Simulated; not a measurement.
Relaxed (010) slab cut from TiMo (space group Cmmm (No. 65)); the slab's formula is TiMo, its outer planes TiMo (top) and TiMo (bottom):

```yaml
crystal:
  lattice:
    - [3.18408, 0.00000, 0.00000]
    - [0.00000, 4.29901, 0.00000]
    - [0.00000, 0.00000, 24.32613]
  atoms:
    - { symbol: Ti, position: [0.00000, 0.50000, 0.30840] }
    - { symbol: Mo, position: [0.50000, 0.00000, 0.31654] }
    - { symbol: Ti, position: [0.50000, 0.50000, 0.40256] }
    - { symbol: Mo, position: [0.00000, 0.00000, 0.40645] }
    - { symbol: Ti, position: [0.00000, 0.50000, 0.50000] }
    - { symbol: Mo, position: [0.50000, 0.00000, 0.50000] }
    - { symbol: Ti, position: [0.50000, 0.50000, 0.59744] }
    - { symbol: Mo, position: [0.00000, 0.00000, 0.59355] }
    - { symbol: Ti, position: [0.00000, 0.50000, 0.69160] }
    - { symbol: Mo, position: [0.50000, 0.00000, 0.68346] }
```

The calculation used an electronic-structure code, DFT PBE, scalar-relativistic, plane waves, PAW. Settings: cutoff 420 eV, Γ-centred mesh 11×8×1 on the computed 10-atom cell, Gaussian smearing of 0.10 eV; no spin polarisation. A dipole correction removes the field between periodic images along c.

The potential is the smooth part; its values at the atoms depend on the PAW datasets.

Problem. How does the plane-averaged electrostatic potential energy of an electron run along c, counted from the Fermi level?

Solution. (z (Å), V (eV)): (2.70, 4.56), (2.97, 4.56), (3.24, 4.56), (3.51, 4.55), (3.78, 4.55), (4.05, 4.54), (4.32, 4.52), (4.59, 4.49), (4.87, 4.44), (5.14, 4.33), (5.41, 4.14), (5.68, 3.80), (5.95, 3.17), (6.22, 2.08), (6.49, 0.14), (6.76, -3.68), (7.03, -9.58), (7.30, -15.32), (7.57, -18.34), (7.84, -17.21), (8.11, -12.11), (8.38, -5.60), (8.65, -1.88), (8.92, -2.69), (9.19, -7.80), (9.46, -14.13), (9.73, -18.12), (10.00, -18.00), (10.27, -13.65), (10.54, -6.94), (10.81, -1.89), (11.08, -1.01), (11.35, -4.25), (11.62, -10.73), (11.89, -16.45), (12.16, -18.62), (12.43, -16.45), (12.70, -10.73), (12.97, -4.25), (13.24, -1.01), (13.51, -1.89), (13.78, -6.94), (14.06, -13.65), (14.33, -18.00), (14.60, -18.12), (14.87, -14.13), (15.14, -7.80), (15.41, -2.69), (15.68, -1.88), (15.95, -5.60), (16.22, -12.11), (16.49, -17.21), (16.76, -18.34), (17.03, -15.32), (17.30, -9.58), (17.57, -3.68), (17.84, 0.14), (18.11, 2.08), (18.38, 3.17), (18.65, 3.80), (18.92, 4.14), (19.19, 4.33), (19.46, 4.44), (19.73, 4.49), (20.00, 4.52), (20.27, 4.54), (20.54, 4.55), (20.81, 4.55), (21.08, 4.56), (21.35, 4.56), (21.62, 4.56)

The vacuum level lies 4.56 eV above the Fermi level.

Wall times: PBE cell relaxation (2 atoms), 69 s on one thread of Arm Neoverse V2; PBE relaxation (10 atoms), 8.7 min on one thread (processor not recorded). Launch command of the longer: `dft run input.yaml --threads 1 --pin off --max-ram 3072MiB --backend cpu --events-out ev --progress --plain --runs-dir out`. This isn't a like-for-like benchmark. Some hosts were shared with other jobs. The program was a development build.
